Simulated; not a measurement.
# 64-atom supercell of zincblende CdTe

What do PBEsol, HSE06 and r²SCAN give for the perfect crystal in this cell, and at what cost?

Method: density functional theory, PAW datasets, plane waves.

**1. Starting point**

64 atoms (32 Cd, 32 Te); a = 12.979 Å, b = 12.979 Å, c = 12.979 Å, α = 90.00°, β = 90.00°, γ = 90.00°.

Plan of the steps: (2) PBEsol single point at the Γ point alone, on 1 × NVIDIA GB300 with 8 threads of Arm Neoverse-V2; (3) HSE06 single point at the Γ point alone, on 1 × NVIDIA GB300 with 8 threads of Arm Neoverse-V2; (4) r²SCAN single point at the Γ point alone, on 1 × NVIDIA GB300 with 8 threads of Arm Neoverse-V2.

**2. PBEsol single point**

Input file in.yaml:

```yaml
crystal:
  lattice:
    - [12.978554, 0.000000, 0.000000]
    - [0.000000, 12.978554, 0.000000]
    - [0.000000, 0.000000, 12.978554]
  atoms:
    - { symbol: Cd, position: [0.000000, 0.000000, 0.000000] }
    - { symbol: Cd, position: [0.000000, 0.000000, 0.500000] }
    - { symbol: Cd, position: [0.000000, 0.500000, 0.000000] }
    - { symbol: Cd, position: [0.000000, 0.500000, 0.500000] }
    - { symbol: Cd, position: [0.500000, 0.000000, 0.000000] }
    - { symbol: Cd, position: [0.500000, 0.000000, 0.500000] }
    - { symbol: Cd, position: [0.500000, 0.500000, 0.000000] }
    - { symbol: Cd, position: [0.500000, 0.500000, 0.500000] }
    - { symbol: Cd, position: [0.250000, 0.250000, 0.000000] }
    - { symbol: Cd, position: [0.250000, 0.250000, 0.500000] }
    - { symbol: Cd, position: [0.250000, 0.750000, 0.000000] }
    - { symbol: Cd, position: [0.250000, 0.750000, 0.500000] }
    - { symbol: Cd, position: [0.750000, 0.250000, 0.000000] }
    - { symbol: Cd, position: [0.750000, 0.250000, 0.500000] }
    - { symbol: Cd, position: [0.750000, 0.750000, 0.000000] }
    - { symbol: Cd, position: [0.750000, 0.750000, 0.500000] }
    - { symbol: Cd, position: [0.250000, 0.000000, 0.250000] }
    - { symbol: Cd, position: [0.250000, 0.000000, 0.750000] }
    - { symbol: Cd, position: [0.250000, 0.500000, 0.250000] }
    - { symbol: Cd, position: [0.250000, 0.500000, 0.750000] }
    - { symbol: Cd, position: [0.750000, 0.000000, 0.250000] }
    - { symbol: Cd, position: [0.750000, 0.000000, 0.750000] }
    - { symbol: Cd, position: [0.750000, 0.500000, 0.250000] }
    - { symbol: Cd, position: [0.750000, 0.500000, 0.750000] }
    - { symbol: Cd, position: [0.000000, 0.250000, 0.250000] }
    - { symbol: Cd, position: [0.000000, 0.250000, 0.750000] }
    - { symbol: Cd, position: [0.000000, 0.750000, 0.250000] }
    - { symbol: Cd, position: [0.000000, 0.750000, 0.750000] }
    - { symbol: Cd, position: [0.500000, 0.250000, 0.250000] }
    - { symbol: Cd, position: [0.500000, 0.250000, 0.750000] }
    - { symbol: Cd, position: [0.500000, 0.750000, 0.250000] }
    - { symbol: Cd, position: [0.500000, 0.750000, 0.750000] }
    - { symbol: Te, position: [0.125000, 0.125000, 0.125000] }
    - { symbol: Te, position: [0.125000, 0.125000, 0.625000] }
    - { symbol: Te, position: [0.125000, 0.625000, 0.125000] }
    - { symbol: Te, position: [0.125000, 0.625000, 0.625000] }
    - { symbol: Te, position: [0.625000, 0.125000, 0.125000] }
    - { symbol: Te, position: [0.625000, 0.125000, 0.625000] }
    - { symbol: Te, position: [0.625000, 0.625000, 0.125000] }
    - { symbol: Te, position: [0.625000, 0.625000, 0.625000] }
    - { symbol: Te, position: [0.375000, 0.375000, 0.125000] }
    - { symbol: Te, position: [0.375000, 0.375000, 0.625000] }
    - { symbol: Te, position: [0.375000, 0.875000, 0.125000] }
    - { symbol: Te, position: [0.375000, 0.875000, 0.625000] }
    - { symbol: Te, position: [0.875000, 0.375000, 0.125000] }
    - { symbol: Te, position: [0.875000, 0.375000, 0.625000] }
    - { symbol: Te, position: [0.875000, 0.875000, 0.125000] }
    - { symbol: Te, position: [0.875000, 0.875000, 0.625000] }
    - { symbol: Te, position: [0.375000, 0.125000, 0.375000] }
    - { symbol: Te, position: [0.375000, 0.125000, 0.875000] }
    - { symbol: Te, position: [0.375000, 0.625000, 0.375000] }
    - { symbol: Te, position: [0.375000, 0.625000, 0.875000] }
    - { symbol: Te, position: [0.875000, 0.125000, 0.375000] }
    - { symbol: Te, position: [0.875000, 0.125000, 0.875000] }
    - { symbol: Te, position: [0.875000, 0.625000, 0.375000] }
    - { symbol: Te, position: [0.875000, 0.625000, 0.875000] }
    - { symbol: Te, position: [0.125000, 0.375000, 0.375000] }
    - { symbol: Te, position: [0.125000, 0.375000, 0.875000] }
    - { symbol: Te, position: [0.125000, 0.875000, 0.375000] }
    - { symbol: Te, position: [0.125000, 0.875000, 0.875000] }
    - { symbol: Te, position: [0.625000, 0.375000, 0.375000] }
    - { symbol: Te, position: [0.625000, 0.375000, 0.875000] }
    - { symbol: Te, position: [0.625000, 0.875000, 0.375000] }
    - { symbol: Te, position: [0.625000, 0.875000, 0.875000] }
kpoints:
  mp_grid: { grid: [1, 1, 1] }
hamiltonian:
  xc: pbesol
scf:
  occupations: { method: fermi_dirac, width: 0.01 }
output:
  forces: true
  eigenvalues: true
  stress: true
  populations: true
  eigenstates: { kpoints: [[0, 0, 0]], e_range: [-6.0, 6.0], localisation: true }
```

**3. Single point with HSE06**

in.yaml, as its differences from that of step 2:

```diff
@@ -73,3 +73,3 @@
 hamiltonian:
-  xc: pbesol
+  xc: hse06
 scf:
@@ -79,3 +79,2 @@
   eigenvalues: true
-  stress: true
   populations: true
```

**4. r²SCAN on the same atoms**

in.yaml, as its differences from that of step 3:

```diff
@@ -73,3 +73,3 @@
 hamiltonian:
-  xc: hse06
+  xc: r2scan
 scf:
```

Q: Predict the outcome of this session. Wanted: for each run, top filled to lowest empty; energy; pressure.

The runs gave:

```
 level         time  top filled to lowest empty (eV)  energy (eV/atom)  pressure (GPa)
PBEsol  5.9 s (GPU)                             0.63        -7543.1343            0.21
 HSE06   94 s (GPU)                             1.64        -7621.7872               -
r²SCAN  8.8 s (GPU)                             1.26        -7632.0359               -
```

**Reading.** At the same k points, PBEsol gives a spacing 1.01 eV smaller and r²SCAN gives a spacing 0.38 eV smaller than the 1.64 eV of HSE06. Measured gap of Cd32Te32: 1.592 eV (an exciton energy, a little under the gap; 0 K; “Photoluminescence characteristics of Cd1-xMnxTe single crystals grown by the vertical Bridgman method”, 2012, pmc:3275455). PBEsol gives 0.63 eV (-60.3 %). Other levels miss it by +3 % (HSE06), -21 % (r²SCAN). The calculated gaps hold no lattice vibrations or excitons. The HSE06 single point took about 16 times as long as the PBEsol one on the same kind of device. Spin–orbit coupling is left out, which matters for the band edges of the heavier elements here. With one k point the spacing samples only the states that fold onto it, so it can exceed the gap over the zone.

**Sources of the measured values.**

From “Photoluminescence characteristics of Cd1-xMnxTe single crystals grown by the vertical Bridgman method”, 2012, pmc:3275455, for a bulk crystal of Cd32Te32 at 0 K: band gap 1.592 eV (an exciton energy, a little under the gap).
